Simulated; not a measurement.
The system is SbPd.

```xyz
4
Lattice="4.0753 0.0000 0.0000 -2.0377 3.5293 0.0000 0.0000 0.0000 5.5910" Properties=species:S:1:pos:R:3 pbc="T T T"
Sb    2.0377    1.1764    4.1932
Sb    0.0000    2.3529    1.3978
Pd    0.0000    0.0000    2.7955
Pd    0.0000    0.0000    0.0000
```

```yaml
Program: an electronic-structure code
Task: relaxation of cell and atoms
Functional: PBE
Potentials_or_basis: built-in PAW
Cutoff: "420 eV (not typed: the program's choice for these potentials)"
k_mesh: 8 × 8 × 5
Occupations: fermi-dirac, width 0.05 eV
Spin: no spin polarisation
```

At the start: volume 20.10 Å³/atom.

Task: How do energy, volume and symmetry change on relaxing?

Result: It ends after 4 steps and the volume is 21.17 Å³/atom (+5.3 %); space group P6_3/mmc (No. 194, to 0.05 Å).

The path:
| step | energy change (eV) | largest force (eV/Å) | volume (Å³) |
| --- | --- | --- | --- |
| 1 | 0.0000 | 0.0000 | 80.42 |
| 2 | -0.0753 | 0.0000 | 84.96 |
| 3 | -0.0756 | 0.0000 | 84.69 |
| 4 | -0.0771 | 0.0000 | 84.69 |

Final structure:
```cif
data_structure
_symmetry_space_group_name_H-M 'P 1'
_symmetry_Int_Tables_number 1
_cell_length_a 4.1523
_cell_length_b 4.1523
_cell_length_c 5.6720
_cell_angle_alpha 90.000
_cell_angle_beta 90.000
_cell_angle_gamma 120.000
_cell_volume 84.69
loop_
_atom_site_label
_atom_site_type_symbol
_atom_site_fract_x
_atom_site_fract_y
_atom_site_fract_z
_atom_site_occupancy
Sb1 Sb 0.66667 0.33333 0.75000 1
Sb2 Sb 0.33333 0.66667 0.25000 1
Pd1 Pd 0.00000 0.00000 0.50000 1
Pd2 Pd 0.00000 0.00000 0.00000 1
```

Caveat: the plane-wave basis is chosen anew once the cell has moved, so the energies of steps on either side of that aren't comparable.

A run of the PBE cell relaxation behind this (4 atoms in its input) needed 57 s of wall time on one thread of Intel Xeon at 2.3 GHz, with a peak memory of 0.46 GiB. The command was `dft run input.yaml --threads 1 --pin off --max-ram 3584MiB --backend cpu --events-out ev --progress --plain --runs-dir out`. The host was shared with other jobs. The program was a development build.
